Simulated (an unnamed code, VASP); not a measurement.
# Two plane-wave programs on TaS2

Contents of INCAR:

```
SYSTEM = TaS2
  PREC = Accurate
  ENCUT = 600
  EDIFF = 1E-6
  ISMEAR = -1
  SIGMA = 0.05
  LREAL = .False.
  LASPH = .True.
  NELM = 60
  ALGO = Normal
  ISIF = 3
  LWAVE = .False.
  LCHARG = .False.
  GGA = PS
  IVDW = 12
  IBRION = 2
  NSW = 40
  EDIFFG = -0.01
```

KPOINTS

```
regular mesh
0
Gamma
  9 9 5
  0 0 0
```

POSCAR

```
TaS2
1.0
    3.3500000000      0.0000000000      0.0000000000
   -1.6750000000      2.9011851027      0.0000000000
    0.0000000000      0.0000000000      5.8600000000
Ta S
1 2
Direct
    0.0000000000      0.0000000000      0.0000000000
    0.6666666667      0.3333333333      0.7500000000
    0.3333333333      0.6666666667      0.2500000000
```

Contents of input.yaml:

```yaml
crystal:
  lattice:
    - [3.35, 0.0, 0.0]
    - [-1.675, 2.9011851027, 0.0]
    - [0.0, 0.0, 5.86]
  atoms:
    - { symbol: Ta, position: [0.0, 0.0, 0.0] }
    - { symbol: S, position: [0.6666666667, 0.3333333333, 0.75] }
    - { symbol: S, position: [0.3333333333, 0.6666666667, 0.25] }
hamiltonian:
  xc: pbesol
  pseudopotentials: { kind: paw }
  dispersion: d3bj
kpoints:
  mp_grid: { grid: [9, 9, 5] }
scf:
  occupations: { method: fermi_dirac, width: 0.05 }
output:
  forces: true
  stress: true
relax:
  f_tol: 0.01
  max_steps: 40
  cell: { stress_tol: 0.05 }
```

Alike in both runs: task relaxation of cell and atoms; functional PBEsol; dispersion D3(BJ); k mesh 9 × 9 × 5; occupations fermi-dirac, width 0.05 eV; no spin polarisation.

```csv
,VASP,unnamed code
version,VASP 6.6.1,unnamed code
potentials or method,"VASP PAW PBE potentials, release 64 (Ta_pv, S)",unnamed-code PAW
plane-wave cutoff (eV),600,420
valence electrons in the cell,23,25
```

|  | VASP | unnamed code | unnamed code less VASP |
| --- | --- | --- | --- |
| relaxed volume (Å³/atom) | 17.39 | 17.34 | -0.047 |
| relaxed cell length with the largest relative difference (Å) | 5.610 | 5.600 | -0.0102 |
| energy change over the relaxation (meV/atom) | -44 | -44 | 0.0 |

The two sets of potentials don't hold the same shells in valence.

Caveats: the PAW data sets were made with another functional, which shifts forces and pressure a little (VASP); the plane-wave basis is chosen anew once the cell has moved, so the energies of steps on either side of that aren't comparable (unnamed code); the PAW data sets come from PBE, with cores solved anew for the run's functional, which leaves a small shift of forces and pressure (unnamed code). The runs have no spin-orbit coupling, so splittings on Ta are missing.

Cost of the runs:

- unnamed code: 14 s of wall time on 2 threads of an Intel Xeon at 2.5 GHz (Skylake/Cascade Lake), started by `dft run input.yaml --threads 2 --pin off --max-ram 5632MiB --backend cpu --events-out ev --progress --plain --runs-dir out`.

Each run was timed once on a host shared with other jobs, which can slow it. The unnamed code's time covers its whole relaxation, of 6 steps. The unnamed code was a development build.
